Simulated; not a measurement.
The system is EuFe2As2.

```xyz
5
Lattice="0.0000 2.7773 6.0295 2.7492 0.0000 6.0295 2.7492 2.7773 0.0000" Properties=species:S:1:pos:R:3 pbc="T T T"
Eu    0.0000    0.0000    0.0000
As    2.7492    2.7773    7.6792
As    2.7492    2.7773    4.3798
Fe    1.3746    1.3886    3.0147
Fe    4.1237    4.1659    9.0442
```

Base run:

| Quantity | Value |
| --- | --- |
| Program | unnamed code |
| Functional | PBE |
| Potentials or basis | built-in PAW |
| Cutoff | 420 eV (not typed: the program's choice for these potentials) |
| k mesh | 7 × 7 × 7 |
| Occupations | gaussian, width 0.012 eV |
| Spin | collinear spin, ferromagnetic start |
| Starting moments | [7.0, 0.0, 0.0, 3.0, 3.0] μB |

Its results: band gap on the k mesh none (metal or under the smearing width); pressure -6.0 GPa; net moment 8.39 μB per cell; site moments Eu +6.77; As -0.05; Fe +0.74 μB; largest force 0.785 eV/Å.

**Question.** The run is repeated on the same cell with these changes: functional from PBE to BLYP; occupations from gaussian, width 0.012 eV to fermi-dirac, width 0.05 eV. What comes out?

**Answer.** Band gap on the k mesh none (metal or under the smearing width); pressure -0.2 GPa; net moment 8.25 μB per cell; site moments Eu +6.78; As -0.05; Fe +0.68 μB; largest force 0.676 eV/Å.

Caveats: spin-orbit coupling is left out, which moves the levels of the heavy elements; without U or exact exchange the f levels are misplaced, which can close gaps and shift moments and volumes; only a ferromagnetic start was run, and an antiferromagnetic order may lie lower in energy; the PAW data sets come from PBE, with cores solved anew for the run's functional, which leaves a small shift of forces and pressure (some runs).

Wall time of the runs with 5 atoms in the input: BLYP band structure, 46 s; PBE single point, 77 s. They ran on 2 threads of Intel Xeon 6975P-C (Granite Rapids). Launch command: `dft run input.yaml --threads 2 --pin off --max-ram 5632MiB --backend cpu --events-out ev --progress --plain --runs-dir out`. The times give a sense of scale, and aren't a controlled comparison. The hosts were shared, so the times are rough. The program was a development build.
